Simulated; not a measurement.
Could ZrOs exist in this structure?

Plane-wave DFT with scalar-relativistic PAW potentials. The crystal relaxes under PBE to Pm-3m with a = 3.282 Å, 17.68 Å³/atom. No spin polarisation.

```xyz
2
Lattice="3.2822 0.0000 0.0000 0.0000 3.2822 0.0000 0.0000 0.0000 3.2822" Properties=species:S:1:pos:R:3 pbc="T T T"
Zr    1.6411    1.6411    1.6411
Os    0.0000    0.0000    0.0000
```

Test it against the elements, against displacements at the zone centre and against strain.

- Energy over the elements: -0.546 eV/atom (PBE, standard states in the same functional, gases uncorrected)
- Optical modes at Γ: all 3 real, at 185 cm⁻¹ (PBEsol, no gap at this level, so no LO-TO term)
- Least eigenvalue of the elastic tensor: 95 GPa (PBEsol, smearing 0.15 eV on a cell relaxed with it; where the run has no gap this value hangs on mesh and smearing)

It passes all three tests. So it is a local minimum against everything tried and bound against the elements. Modes at other wave vectors, other structures and decomposition into other compounds weren't tested here. The modes and the tensor belong to cells relaxed at their own level (17.11 Å³/atom for the tensor), not to the cell shown; modes and shear constants soften as a cell grows, so the larger cell shown may fail a test that the smaller one passes.

Spin-orbit coupling is left out, which matters for the bands of heavy elements.

Timing: 7 timed runs behind this took 1.2 s to 1.7 min of wall time each (median 11 s), on 1 to 4 threads of Arm Neoverse V1 (where recorded). For example: PBE cell relaxation (2 atoms), 21 s on one thread; PBEsol phonon run, 55 s on one thread; PBEsol elastic-constant run (2 atoms), 1.7 min on one thread. Each time covers all that its run computed. Some hosts were shared, so the times are rough. The program was a development build.
